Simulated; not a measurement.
Crystal: NaMoO2.

```
Mo Na O
1.0
     1.61678    0.93345    5.21932
    -1.61678    0.93345    5.21932
     0.00000   -1.86689    5.21932
Mo Na O
1 1 2
Direct
  0.00000 0.00000 0.00000
  0.50000 0.50000 0.50000
  0.73490 0.73490 0.73490
  0.26510 0.26510 0.26510
```

The cell comes from a database or a generator and needn't be the stable form of this composition.

Program: an electronic-structure code. Alike in all runs: task band structure; level r2SCAN+U; potentials or basis built-in PAW; no spin polarisation; cell as given; k mesh 10 × 10 × 10; cutoff (eV) 500; smearing fermi-dirac 0.05 eV.

**Question.** Order these runs on this cell by their pressure, lowest first.
A. U Mo d U = 6 eV
B. U Mo d U = 1 eV
C. U Mo d U = 8 eV
D. U Mo d U = 4 eV

**Answer.** B (-10.1 GPa), D (-5.4 GPa), A (-3.4 GPa), C (-1.8 GPa).

Caveats: an odd number of electrons without spin polarisation forces a metal; a magnetic or distorted state may lie lower; U without spin polarisation on a metal has little footing; the PAW data sets come from PBE, with cores solved anew for the run's functional, which leaves a small shift of forces and pressure.

Time and hardware: 4 timed runs behind this (r2SCAN+U band structure; inputs of 4 atoms) took 20 to 22 s of wall time each, on 2 threads of AMD EPYC 7R43 (Zen 3). The hosts were shared with other jobs. The program was a development build.
